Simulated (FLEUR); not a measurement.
**BaO under changes of volume**

One of the cells (20.797 Å³/atom); the others are scaled copies at fixed shape and fractional positions:

```xyz
2
Lattice="0.0000 2.7500 2.7500 2.7500 0.0000 2.7500 2.7500 2.7500 0.0000" Properties=species:S:1:pos:R:3 pbc="T T T"
Ba    0.0000    0.0000    0.0000
O     2.7500    2.7500    2.7500
```

```yaml
Program: FLEUR MaX-R8.1 (later development tree)
Functional: PBEsol
Potentials_or_basis: all-electron
Basis: FLAPW
Kmax: 4.1 1/bohr
k_mesh: 8 × 8 × 8
Occupations: fermi-dirac, width 0.05 eV
Spin: no spin polarisation
```

```tsv
volume (Å³/atom)	energy over the lowest point (meV/atom)	gap on the mesh (eV)
19.549	16.84	1.60
19.965	6.45	1.70
20.381	1.03	1.78
20.797	0.00	1.86
21.213	2.96	1.93
21.629	9.40	2.00
22.045	?	?
```

Question: What does the run at 22.045 Å³/atom give?

Answer: Energy over the lowest point 18.99 meV/atom; gap on the mesh 2.06 eV.

Worked out: A Birch-Murnaghan fit of order 3 (a polynomial in V^(-2/3)) to the other rows has its minimum at 20.69 Å³/atom with B0 = V·E''(V) = 78 GPa and B' = 4.7. It gives 18.99 meV/atom at 22.045 Å³/atom, against the run's 18.99. A parabola through the other rows of the gap, of slope 3.03 eV per unit of ln V (its deformation potential) there, extrapolates to 2.06 eV, against the run's 2.06.

Energies are extrapolated to zero smearing.

Caveats: spin-orbit coupling is left out, which moves the levels of the heavy elements.

A mesh can miss the band edges.

Cost: 7 timed runs behind this (PBEsol equation of state; inputs of 2 atoms) took 19 to 24 s of wall time each (median 20 s), on one thread of Intel Xeon 6975P-C (Granite Rapids). Launch command: `inpgen -f crystal.txt -profile fastHighL; fleur_MPI`. The hosts were shared with other jobs.
